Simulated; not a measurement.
## Li2S: energy along a strain

Li2S, Fm-3m, a = 5.708 Å (as given, not relaxed at this level: 0.0 GPa). The program: PBE, PAW, 420 eV, Γ-centred 8×8×8 mesh on 3 atoms, Gaussian smearing 0.05 eV; no spin polarisation. Cell vectors (Å): 0.000 2.854 2.854; 2.854 0.000 2.854; 2.854 2.854 0.000. The cell is strained by x per cent times the pattern (1 -1 0 0 0 0) in the order xx yy zz yz xz xy (engineering shears), with fractional coordinates held. y is the free energy over the start, V0 = 15.498 Å³/atom. Symmetry makes y even in x. Points with a strain past 8.5 % were computed too (2) and aren't used here.

```
x (%) y (meV/atom)
-5.00         15.85
 0.00          0.00
 1.25          0.99
 2.50          3.95
 3.75          8.89
 6.25         24.83
 7.50             ?
```

**Question.** Fit y = c2 x² + c4 x⁴ to the other rows, get the stiffness along the pattern, and predict the missing energy.

**Answer.** Least squares on the rows shown. y = 0.63076 x² + 0.00012537 x⁴. The clamped-ion stiffness p·C·p = 2 × 6.308 eV × 160.2 / 15.498 Å³ = 130 GPa. At x = 7.50 the fit asked for gives 35.88 meV/atom. The run gave 35.87 meV/atom, so the fit is 0.01 meV/atom too high, a small miss on the scale of the series.

Time and hardware: 9 of the runs behind this (PBE single point; inputs of 3 atoms) took 1.7 to 3.6 s of wall time each (median 2.9 s), on one thread of Arm Neoverse V1. Launch command: `dft run input.yaml --threads 1 --pin off --max-ram 2560MiB --backend cpu --events-out ev --progress --plain --runs-dir out`. The hosts were shared with other jobs. The program was a development build.
